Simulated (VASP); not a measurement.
# Elastic tensor from stress against strain in VASP: time against k mesh

VASP 6.6.1. In each row only this setting changes. Both runs of a row used the same kind of processor and as many cores (4 or 8) on a shared host; rows can differ in both.

| Material | Functional | Atoms | k mesh, loosest | Irreducible k points | Time (s) | k mesh, tightest | Irreducible k points | Time (s) | Ratio |
|---|---|---|---|---|---|---|---|---|---|
| BeTe (F-43m) | LDA | 2 | 4 × 4 × 4 | 18 | 8.4 | 12 × 12 × 12 | 280 | 30 | 3.6 |
| ZnSe (F-43m) | PBEsol | 2 | 4 × 4 × 4 | 18 | 19 | 12 × 12 × 12 | 280 | 61 | 3.2 |
| MgO (Fm-3m) | r2SCAN | 2 | 6 × 6 × 6 | 46 | 56 | 16 × 16 × 16 | 621 | 259 | 4.6 |
| MgS (Fm-3m) | r2SCAN | 2 | 4 × 4 × 4 | 18 | 53 | 14 × 14 × 14 | 428 | 286 | 5.4 |
| C (Fd-3m) | HSE06 | 2 | 6 × 6 × 6 | 46 | 228 | 9 × 9 × 9 | 125 | 1271 | 5.6 |
| BAs (F-43m) | HSE06 | 2 | 4 × 4 × 4 | 18 | 146 | 8 × 8 × 8 | 95 | 2379 | 16.2 |
| GaSb (F-43m) | HSE06 | 2 | 3 × 3 × 3 | 8 | 160 | 6 × 6 × 6 | 46 | 3182 | 19.9 |

The tightest run takes 3.2 to 19.9 times as long as the loosest, 5.4 times in the median. These times include fixed costs, such as the start and steps that the setting doesn't touch.

Hardware for the timed run behind this: 4 MPI ranks of AMD EPYC 9R45 (Zen 5). The machine was shared with other jobs.
